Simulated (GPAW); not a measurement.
# KBr (Fm-3m) in GPAW: further runs, part 2 of 2

GPAW 26.7.0. Earlier steps stand in the parts before.

**5. Band structure, PBEsol, spin-orbit coupling, no magnetisation**

run.py reads:

```python
import numpy as np
from ase.dft.bandgap import bandgap
from ase.io import read, write
from ase.units import GPa
from gpaw import GPAW, PW, setup_paths
from gpaw.spinorbit import soc_eigenstates

setup_paths.insert(0, '.')

atoms = read('KBr.cif')

calc = GPAW(mode=PW(600),
            xc='PBEsol',
            kpts={'size': (6, 6, 6), 'gamma': True},
            occupations={'name': 'fermi-dirac', 'width': 0.05},
            nbands=16,
            convergence={'density': 1e-05, 'energy': 1e-05},
            maxiter=150,
            txt='gpaw.txt')
atoms.calc = calc
energy = atoms.get_potential_energy()
forces = atoms.get_forces()
stress = atoms.get_stress()
calc.write('gs.gpw')
write('result.traj', atoms)
print(f'Energy: {energy:.6f} eV')
print('Forces (eV/A):')
print(forces.round(4))
print('Stress (GPa):', (stress / GPa).round(3))
print('Fermi level:', round(calc.get_fermi_level(), 4), 'eV')
print(f'Gap: {bandgap(calc)[0]:.4f} eV, direct: {bandgap(calc, direct=True)[0]:.4f} eV')

path = atoms.cell.bandpath('GXWKGLUWLK,UX', npoints=100, eps=1e-4)
bs_calc = calc.fixed_density(kpts=path, symmetry='off', nbands=30,
                             convergence={'bands': 'CBM+6.0', 'eigenstates': 1e-6}, txt='bands.txt')
bs = bs_calc.band_structure()
bs.write('bs.json')
print(f'Gap on the path: {bandgap(bs_calc)[0]:.4f} eV')

soc = soc_eigenstates(bs_calc, theta=90, phi=0)
np.savetxt('soc_bands.dat', soc.eigenvalues(), fmt='%.4f')
mesh = soc_eigenstates('gs.gpw', theta=90, phi=0)
np.savetxt('soc_mesh.dat', mesh.eigenvalues(), fmt='%.4f')
print('Fermi level with spin-orbit coupling:', round(mesh.fermi_level, 4), 'eV')
```

KBr.cif reads:

```cif
data_KBr
_cell_length_a 4.66690476
_cell_length_b 4.66690476
_cell_length_c 4.66690476
_cell_angle_alpha 60.00000000
_cell_angle_beta 60.00000000
_cell_angle_gamma 60.00000000
_space_group_name_H-M_alt 'P1'
_space_group_name_Hall 'P 1'
_space_group_IT_number 1
loop_
_space_group_symop_operation_xyz
'x,y,z'
loop_
_atom_site_label
_atom_site_type_symbol
_atom_site_symmetry_multiplicity
_atom_site_Wyckoff_symbol
_atom_site_fract_x
_atom_site_fract_y
_atom_site_fract_z
_atom_site_occupancy
Br1 Br 1 a 0.5000000000 0.5000000000 0.5000000000 1
K1 K 1 a 0.0000000000 0.0000000000 0.0000000000 1
```

Potentials or basis: PAW data sets generated in the run's folder for this functional, pw.

Run with:

```sh
$ gpaw-setup -f PBEsol Br K
$ OMP_NUM_THREADS=1 python run.py
```

gpaw.txt:

```text
__  _  _
 | _ |_)|_||  |
 |__||  | ||/\| - 26.7.0

Input parameters:
  mode=PW(ecut=600.0),
  convergence={'density': 1e-05, 'energy': 1e-05},
  kpts=MonkhorstPack(size=(6, 6, 6), gamma=True),
  maxiter=150,
  nbands=16,
  occupations=Occupations(name='fermi-dirac', width=0.05),
  xc=XC(name='PBEsol')

Diagonalizing LCAO Hamiltonian
Converting LCAO to pw mode

                    Br

       K

Atoms  # Å, Bohr magnetons
|   | symbol |        x |        y |        z |    initial magnetic moments |
|---|--------|----------|----------|----------|-----------------------------|
| 0 |     Br | 4.666905 | 2.694439 | 1.905256 | ( 0.0000,  0.0000,  0.0000) |
| 1 |      K | 0.000000 | 0.000000 | 0.000000 | ( 0.0000,  0.0000,  0.0000) |

Unit cell  # Å
| periodic |        x |        y |        z |  lengths |    angles |
|----------|----------|----------|----------|----------|-----------|
|      yes | 4.666905 | 0.000000 | 0.000000 | 4.666905 | 60.000000 |
|      yes | 2.333452 | 4.041658 | 0.000000 | 4.666905 | 60.000000 |
|      yes | 2.333452 | 1.347219 | 3.810512 | 4.666905 | 60.000000 |

Number of symmetries: 48
[... 51 lines left out ...]

BZ-sampling:
  Number of BZ points: 216
  Number of IBZ points: 16

  Monkhorst-Pack size: [6, 6, 6]
  Monkhorst-Pack shift: [0.08333333333333333, 0.08333333333333333, 0.08333333333333333]

K-points  # in reciprocal-cell coordinates
|     |                                coordinates |     weight |
|-----|--------------------------------------------|------------|
|   0 | (  0.00000000,   0.00000000,   0.00000000) | 0.00462963 |
|   1 | (  0.16666667,   0.16666667,   0.00000000) | 0.02777778 |
|   2 | (  0.16666667,   0.16666667,   0.16666667) | 0.03703704 |
[... 113 lines left out ...]
- Maximum [total energy] change in last 3 cyles: 1e-05 eV / valence electron
- Maximum integral of absolute [eigenst]ate change: 4e-08 eV^2 / valence electron
maximum number of iterations: 150

SCF iterations
|iter     | |      energy | eigst |  dens |
|---------|-|-------------|-------|-------|
|iter:   1| |   -6.744538 | -0.26 |       |
|iter:   2| |   -6.724469 | -2.36 | -1.35 |
|iter:   3| |   -6.622455 | -2.13 | -1.38 |
|iter:   4| |   -6.622862 | -3.34 | -1.73 |
|iter:   5| |   -6.624434 | -4.30 | -2.09 |
|iter:   6| |   -6.624589 | -5.51 | -2.75 |
|iter:   7| |   -6.624596 | -6.96 | -3.54 |
|iter:   8| |   -6.624598c| -7.60c| -3.95 |
|iter:   9| |   -6.624598c| -8.47c| -5.10c|

Converged in 9 steps
Energy contributions relative to reference atoms: (reference = -87215.782123)

Energy contributions:
  Kinetic:           3.495147
  Coulomb:          -3.019297
  Zero:             -0.697140
  External:          0.000000
  Xc:               -6.403308
  Entropy:          -0.000000
  Spinorbit:         0.000000
  ----------------------------
  Free energy:      -6.624598
  Extrapolated:     -6.624598

dipole moment: (-34.015542, -19.638882, -13.886787)  # |e|*Ang

Fermi level: 1.511
Eigenvalues  # (at kpt = [0.000, 0.000, 0.000])
| band index |      eig [eV] | occ [0-2] |
|------------|---------------|-----------|
|          0 |       -27.875 |     2.000 |
|          1 |       -12.582 |     2.000 |
|          2 |       -11.452 |     2.000 |
|          3 |       -11.452 |     2.000 |
|          4 |       -11.452 |     2.000 |
|          5 |        -0.287 |     2.000 |
[... 8 lines left out ...]
|         14 |        11.119 |     0.000 |
|         15 |        15.252 |     0.000 |

Gap: 4.288 eV
Transition (v -> c):
  (s=0, k=0, n=7, [0.00, 0.00, 0.00]) -> (s=0, k=0, n=8, [0.00, 0.00, 0.00])
No difference between direct/indirect transitions

Forces  # eV/Ang
|        x |        y |        z |
|----------|----------|----------|
|  0.00000 |  0.00000 | -0.00000 |  # Br   0
| -0.00000 | -0.00000 |  0.00000 |  # K    1

Stress tensor  # eV/Ang^3
|        x |         y |         z |
|----------|-----------|-----------|
| 0.002169 | -0.000000 |  0.000000 |
| 0.000000 |  0.002169 | -0.000000 |
| 0.000000 | -0.000000 |  0.002169 |

# Writing to gs.gpw (mode='')
```

Run time: 75 s. Hardware: 1 thread of Arm Neoverse V2, shared host; peak memory 0.37 GiB.

What came out:

| Quantity | Value |
| --- | --- |
| Free energy | -6.6246 eV |
| Pressure | -0.3 GPa |
| Band gap on the k mesh | 4.12 eV, direct |
| Band gap along the path | 4.12 eV, direct |

Levels at the corners of the path, in eV from the valence-band top:
| point | band 12 | band 13 | band 14 | band 15 | band 16 | band 17 | band 18 | band 19 | band 20 | band 21 |
| --- | --- | --- | --- | --- | --- | --- | --- | --- | --- | --- |
| Γ | -0.52 | 0.00 | 0.00 | 0.00 | 0.00 | 4.12 | 4.12 | 7.36 | 7.36 | 7.36 |
| X | -1.09 | -0.54 | -0.54 | -0.30 | -0.30 | 5.58 | 5.58 | 6.93 | 6.93 | 9.12 |
| W | -1.05 | -0.63 | -0.63 | -0.59 | -0.59 | 7.08 | 7.08 | 7.13 | 7.13 | 8.01 |
| K | -1.08 | -0.72 | -0.72 | -0.43 | -0.43 | 6.31 | 6.31 | 7.89 | 7.89 | 8.17 |
| Γ | -0.52 | 0.00 | 0.00 | 0.00 | 0.00 | 4.12 | 4.12 | 7.36 | 7.36 | 7.36 |
| L | -1.43 | -0.62 | -0.62 | -0.35 | -0.35 | 6.27 | 6.27 | 7.95 | 7.95 | 9.50 |
| U | -1.08 | -0.72 | -0.72 | -0.43 | -0.43 | 6.31 | 6.31 | 7.89 | 7.89 | 8.17 |
| W | -1.05 | -0.63 | -0.63 | -0.59 | -0.59 | 7.08 | 7.08 | 7.13 | 7.13 | 8.01 |
| L | -1.43 | -0.62 | -0.62 | -0.35 | -0.35 | 6.27 | 6.27 | 7.95 | 7.95 | 9.50 |
| K | -1.08 | -0.72 | -0.72 | -0.43 | -0.43 | 6.31 | 6.31 | 7.89 | 7.89 | 8.17 |
| U | -1.08 | -0.72 | -0.72 | -0.43 | -0.43 | 6.31 | 6.31 | 7.89 | 7.89 | 8.17 |
| X | -1.09 | -0.54 | -0.54 | -0.30 | -0.30 | 5.58 | 5.58 | 6.93 | 6.93 | 9.12 |

Caveat: spin-orbit coupling was added after a scalar SCF, so levels and gaps hold it while energy, forces, pressure and moments don't; this program's spin-orbit splittings come out too wide for heavy elements. Expect the measured gap to be larger: semilocal functionals such as PBEsol lack the derivative discontinuity.

**6. Equation of state, AM05+D4**

run.py reads:

```python
from ase.calculators.mixing import SumCalculator
from ase.eos import EquationOfState
from ase.io import Trajectory, read
from ase.units import GPa
from dftd4.ase import DFTD4
from gpaw import GPAW, PW, setup_paths

setup_paths.insert(0, '.')

atoms = read('KBr.cif')

traj = Trajectory('eos.traj', 'w')
volumes, energies = [], []
for x in [0.94, 0.96, 0.98, 1.0, 1.02, 1.04, 1.06]:
    a = atoms.copy()
    a.set_cell(atoms.cell * x**(1 / 3), scale_atoms=True)
    calc = GPAW(mode=PW(600),
                xc='AM05',
                kpts={'size': (6, 6, 6), 'gamma': True},
                occupations={'name': 'fermi-dirac', 'width': 0.05},
                nbands=16,
                convergence={'density': 1e-05, 'energy': 1e-05},
                maxiter=150,
                txt=f'eos-{x:.2f}.txt')
    a.calc = SumCalculator([calc, DFTD4(method='am05')])
    energies.append(a.get_potential_energy())
    volumes.append(a.get_volume())
    p = -a.get_stress()[:3].mean() / GPa
    calc.write(f'eos-{x:.2f}.gpw')
    traj.write(a)
    print(f'{x:.2f} {volumes[-1]:10.4f} A^3 {energies[-1]:14.6f} eV {p:9.3f} GPa', flush=True)

v0, e0, B = EquationOfState(volumes, energies, eos='birchmurnaghan').fit()
print(f'V0 = {v0:.4f} A^3, E0 = {e0:.6f} eV, B0 = {B / GPa:.2f} GPa')
```

KBr.cif is that of step 5.

Potentials or basis: PAW data sets generated in the run's folder for this functional, pw.

Run with:

```sh
$ gpaw-setup -f AM05 Br K
$ OMP_NUM_THREADS=1 python run.py
```

Wall time 85 s (1 thread of Arm Neoverse V2, shared host); peak memory 0.25 GiB.

Results (log left out):

| Property | Result |
| --- | --- |
| Equilibrium volume | 36.13 Å³/atom |
| Bulk modulus | 13.8 GPa |
| Pressure derivative of the bulk modulus | 4.9 |

Energy against volume, from the lowest point:
```csv
volume (Å³/atom),energy (meV/atom)
33.781,7.45
34.500,3.41
35.218,0.99
35.937,0.00
36.656,0.27
37.374,1.67
38.093,4.09
```

**7. The runs side by side**

| task | level | potentials or basis | spin | band path | band points | eigensolver | spin axis theta (degrees) | spin axis phi (degrees) | gap on the mesh (eV) | pressure (GPa) |
| --- | --- | --- | --- | --- | --- | --- | --- | --- | --- | --- |
| band structure | GLLB-SC | the program's PAW data sets (release 1.2.1) made for this functional, pw | off | GXWKGLUWLK,UX | 60 | - | - | - | 8.49 | - |
| equation of state | TPSS | GPAW PAW data sets (gpaw-data 1.2.1), pw | off | - | - | davidson | - | - | - | - |
| band structure | rSCAN | GPAW PAW data sets (gpaw-data 1.2.1), pw | SOC, no magnetisation | GXWKGLUWLK,UX | 80 | - | 0 | 0 | 4.84 | 0.0 |
| band structure | PBEsol | PAW data sets generated in the run's folder for this functional, pw | SOC, no magnetisation | GXWKGLUWLK,UX | 100 | - | 90 | 0 | 4.12 | -0.3 |
| equation of state | AM05+D4 | PAW data sets generated in the run's folder for this functional, pw | off | - | - | - | - | - | - | - |

Alike in all rows: cell as given; k mesh 6 × 6 × 6; cutoff (eV) 600; smearing fermi-dirac 0.05 eV.

Caveats: the PAW data sets were made with another functional, which shifts forces and pressure a little (some runs); spin-orbit coupling was added after a scalar SCF, so levels and gaps hold it while energy, forces, pressure and moments don't (some runs); this program's spin-orbit splittings come out too wide for heavy elements (some runs); the GLLB-SC gap is the Kohn-Sham gap of the path plus the derivative discontinuity (some runs); a model potential gives levels but no total energy (some runs); the minimum lies near or beyond the end of the volumes run (some runs).

Absolute energies hang on the potentials; compare differences alone.
